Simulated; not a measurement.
**Calculated ⁴¹K NMR of the central transition for KBa₂P₅O₁₅**

Cell: a COD entry, its atoms then relaxed with PBE in this cell.

Space group Pc (No. 7); a = 8.6460, b = 7.3290, c = 13.7294 Å, β = 128.37°.

| site | Wyckoff | site symmetry | x | y | z |
| --- | --- | --- | --- | --- | --- |
| K | 2a | 1 | 0.0616 | 0.3590 | 0.1213 |
| Ba3 | 2a | 1 | 0.6572 | 0.8710 | 0.9110 |
| Ba5 | 2a | 1 | 0.2459 | 0.8356 | 0.0004 |
| P7 | 2a | 1 | 0.1574 | 0.9041 | 0.2263 |
| P9 | 2a | 1 | 0.8248 | 0.8476 | 0.2392 |
| P11 | 2a | 1 | 0.4481 | 0.3386 | 0.1034 |
| P13 | 2a | 1 | 0.8710 | 0.4530 | 0.3082 |
| P15 | 2a | 1 | 0.4831 | 0.6547 | 0.4020 |
| O17 | 2a | 1 | 0.6651 | 0.7657 | 0.4545 |
| O19 | 2a | 1 | 0.8813 | 0.3765 | 0.4139 |
| O21 | 2a | 1 | 0.4827 | 0.4524 | 0.3897 |
| O23 | 2a | 1 | 0.3883 | 0.7154 | 0.4696 |
| O25 | 2a | 1 | 0.3063 | 0.7376 | 0.2615 |
| O27 | 2a | 1 | 0.0564 | 0.9525 | 0.0928 |
| O29 | 2a | 1 | 0.0011 | 0.7991 | 0.2326 |
| O31 | 2a | 1 | 0.6370 | 0.8509 | 0.1075 |
| O33 | 2a | 1 | 0.8330 | 0.6691 | 0.3106 |
| O35 | 2a | 1 | 0.0395 | 0.4158 | 0.3069 |
| O37 | 2a | 1 | 0.4258 | 0.1678 | 0.1552 |
| O39 | 2a | 1 | 0.8795 | 0.0053 | 0.3242 |
| O41 | 2a | 1 | 0.6769 | 0.3877 | 0.1741 |
| O43 | 2a | 1 | 0.2631 | 0.0552 | 0.3203 |
| O45 | 2a | 1 | 0.3376 | 0.5037 | 0.0939 |

One atom of each set is listed.

Method: Kohn–Sham DFT, PBE, plane waves and PAW, scalar-relativistic, 420 eV cutoff, Γ-centred 4×4×3 k-points, Fermi–Dirac smearing 0.02 eV.

⁴¹K has I = 3/2 and Q = 73.40 mb (Pyykkö 2018); at 11.7 T its Larmor frequency is ν₀ = 12.8 MHz. Only the quadrupole interaction is simulated: positions count from each site's isotropic chemical shift, and shift anisotropy, dipolar and J coupling are left out.

Simulated pattern of one K site (static powder, Gaussian broadening 4 kHz):

offset (kHz), height and a bar:
```
    -77.3          0 
    -73.5          3 #
    -69.6         27 ########
    -65.7         40 ############
    -61.9         41 ############
    -58.0         43 #############
    -54.1         45 #############
    -50.3         47 ##############
    -46.4         49 ###############
    -42.6         52 ###############
    -38.7         55 ################
    -34.8         58 ##################
    -31.0         63 ###################
    -27.1         69 #####################
    -23.3         79 ########################
    -19.4        100 ##############################
    -15.5        100 ##############################
    -11.7         84 #########################
     -7.8         79 ########################
     -3.9         77 #######################
     -0.1         77 #######################
      3.8         73 ######################
      7.6         72 ######################
     11.5         96 #############################
     15.4         97 #############################
     19.2         53 ################
     23.1         43 #############
     26.9         40 ############
     30.8         36 ###########
     34.7         25 #######
     38.5          3 #
     42.4          0
```

(1) Which |C_Q| and η does the pattern imply?

Results:

(1) The pattern spans 107 kHz before broadening and its centre of gravity is at -14.9 kHz, which fixes P_Q; the places of the horns and steps fix η. That gives P_Q = 2.75 MHz, |C_Q| = 2.60 MHz and η = 0.60. The sign of C_Q can't be read from the pattern.

Time and hardware: the run behind this (46 atoms in its input) took 13 min of wall time on 4 threads of Arm Neoverse V1. Command: `dft run input.yaml --threads 4 --pin off --max-ram 8192MiB --backend cpu --events-out ev --progress --plain --runs-dir out`. The host was shared, and the program was a development build.
